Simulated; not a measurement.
All numbers below come from DFT PBEsol, scalar-relativistic, plane waves, PAW. All cells share a 420 eV cutoff and Γ-centred k meshes spaced at most 0.3 Å⁻¹ (0.19 for metals, 2π included).

These are static lattice energies at zero pressure. The comparison covers the computed candidates alone. For metals, differences of a few meV/atom aren't resolved. No run is spin-polarised.

14 distinct structures were compared, and only named types are asked about.

Question: Which is lower for In, the beta-tin or the omega structure, and by how much?

Answer: The omega structure, by 42 meV/atom. It takes 25.9 Å³/atom against 26.6.

Question: Which is lower for In, the samarium (9R) or the simple cubic structure, and by how much?

Answer: The samarium (9R) structure, by 95 meV/atom. It takes 25.6 Å³/atom against 27.3.

Question: Which is lower for In, the bcc or the beta-tin structure, and by how much?

Answer: The bcc structure, by 54 meV/atom. It takes 25.8 Å³/atom against 26.6.

Timing: 23 of the runs behind this (PBEsol cell relaxation) needed 5.3 s to 24 min of wall time each (median 50 s), on 1 to 4 threads of Arm Neoverse N1 or Arm Neoverse V2 (where recorded). Some hosts were shared, so the times are rough. The program was a development build.
